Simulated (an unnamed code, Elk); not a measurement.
# Core levels of ThP

```
Th P
1.0
     0.00000    2.91350    2.91350
     2.91350    0.00000    2.91350
     2.91350    2.91350    0.00000
Th P
1 1
Direct
  0.00000 0.00000 0.00000
  0.50000 0.50000 0.50000
```

Atoms are numbered in the order listed.

The conventional cell has a = 5.827 Å, b = 5.827 Å, c = 5.827 Å, α = 90.00°, β = 90.00°, γ = 90.00°. Th (atom 1) is surrounded by 6 P at 2.91 Å. P (atom 2) is surrounded by 6 Th at 2.91 Å.

The cell is COD entry 2300553, as deposited and not checked against the literature; nothing was relaxed.

Method: Elk 11.2.3 with local patches, DFT, PBE, all-electron APW+lo, Dirac cores, scalar-relativistic bands.

Numerical set-up: a Γ-centred 9×9×9 k mesh, Fermi–Dirac smearing of 0.0816 eV, R·Kmax = 8 on the mean sphere radius, lmax = 10, no spin polarisation; local orbitals for empty d or f shells were added to the species files; the unnamed code's LAPW agrees with Elk's plain run of this crystal in finding no gap (where the two part, Elk's levels and gaps are left out).

Levels are Kohn–Sham eigenvalues in eV below the Fermi level. Cores are solved by the Dirac equation on point nuclei, without Breit or QED terms; the bands are scalar-relativistic. These are initial-state values: measured binding energies are usually larger (except deep s levels of the heaviest atoms), while splittings and shifts carry over better.

P2 (sphere radius 2.15 bohr, 13.31 e inside): 1s 2077.5, 2s 167.75, 2p1/2 118.83, 2p3/2 117.92

List the core levels of Th1.

1s 109812.0, 2s 20334.9, 2p1/2 19589.2, 2p3/2 16154.2, 3s 5090.4, 3p1/2 4752.9, 3p3/2 3966.0, 3d3/2 3429.2, 3d5/2 3267.9, 4s 1274.75, 4p1/2 1123.92, 4p3/2 921.13, 4d3/2 680.22, 4d5/2 642.73, 4f5/2 326.76, 4f7/2 317.20, 5s 275.44, 5p1/2 218.11, 5p3/2 171.68.

What are the spin–orbit splittings of the core shells of P2?

2p 0.9 eV.

Wall times with 2 atoms in the input: unnamed code, 47 s on one thread (processor not recorded). Some hosts were shared, and the unnamed code was a development build.
